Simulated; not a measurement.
**LiHF$_{2}$ (C2/m), an elastic constant from a strain scan**

Computed with an electronic-structure code, DFT LDA, scalar-relativistic, plane waves, PAW. Settings: plane waves to 420 eV, k-mesh 10×10×6 (Γ-centred), Gaussian smearing 0.05 eV. No spin polarisation. Energies are free energies at this smearing, counted from the undisturbed cell; pressure is positive in compression.

Reference structure (relaxed at this level; it needn't be the usual structure):

```
CELL_PARAMETERS angstrom
2.48604 -1.44225 -0.23747
2.48604 1.44225 -0.23747
-2.85763 0.00000 4.62221
ATOMIC_POSITIONS crystal
Li 0.00000 0.00000 0.00000
H 0.00000 0.00000 0.50000
F 0.17721 0.17721 0.76241
F 0.82279 0.82279 0.23759
```

The cell is strained by ε times the Voigt pattern (0, 0, 0, 1, 0, 0) (xx, yy, zz, yz, xz, xy; engineering shear) with fractional coordinates fixed. The cell holds 4 atoms in V0 = 31.19 Å³. The stress column is τ = (1/V0) dE/dε, got from the stress tensor σ (compression positive) at each point as −det(1 + εP) σ : P(1 + εP)⁻¹, with P the pattern as a tensor.

```csv
ε,ΔE (meV/atom),τ (GPa)
-0.0175,0.215,-0.476
-0.0150,0.162,-0.408
-0.0125,0.113,-0.340
-0.0100,0.077,-0.271
-0.0075,0.050,-0.203
-0.0050,0.025,-0.136
-0.0025,0.012,-0.068
0.0000,0.000,0.000
0.0025,0.012,0.068
0.0050,0.025,0.136
0.0075,0.050,0.203
0.0100,0.077,0.271
0.0125,0.113,0.340
0.0150,0.162,0.408
0.0175,0.215,0.476
0.0200,?,?
```

**Question.** Which combination of elastic constants does this scan measure, and how large is it?

**Answer.** For small ε, τ = τ0 + Kε with K = pᵀCp, which for this pattern is C44 in the Cartesian frame shown. The parabola through τ at ε = -0.0025, 0 and 0.0025 has slope K = 27.1 GPa at zero. The energies per cell, E = NΔE, of the wider pair ε = ±0.0175 give K = 2[E(ε₊)/ε₊ − E(ε₋)/ε₋]/[(ε₊ − ε₋)V0] = 28.9 GPa; energies this small carry numerical noise (the number of plane waves changes with the cell), and higher-order terms add over long steps. These are clamped-ion values.

**Question.** Predict the withheld row at ε = 0.0200 from the harmonic law, and compare.

**Answer.** ΔE = V0(τ0 ε + Kε²/2)/N = 0.264 meV/atom and τ = 0.54 GPa. The calculation gives 0.274 meV/atom and 0.54 GPa, a miss of 0.01 meV/atom at most, so the harmonic law still holds here.

Forces appear on the atoms along this scan, and letting them relax would lower the energy and soften the response.

Time and hardware: 9 of the runs behind this (LDA single point; inputs of 4 atoms) took 3.8 to 7 s of wall time each (median 6.9 s), on one thread (processor not recorded). The program was a development build.
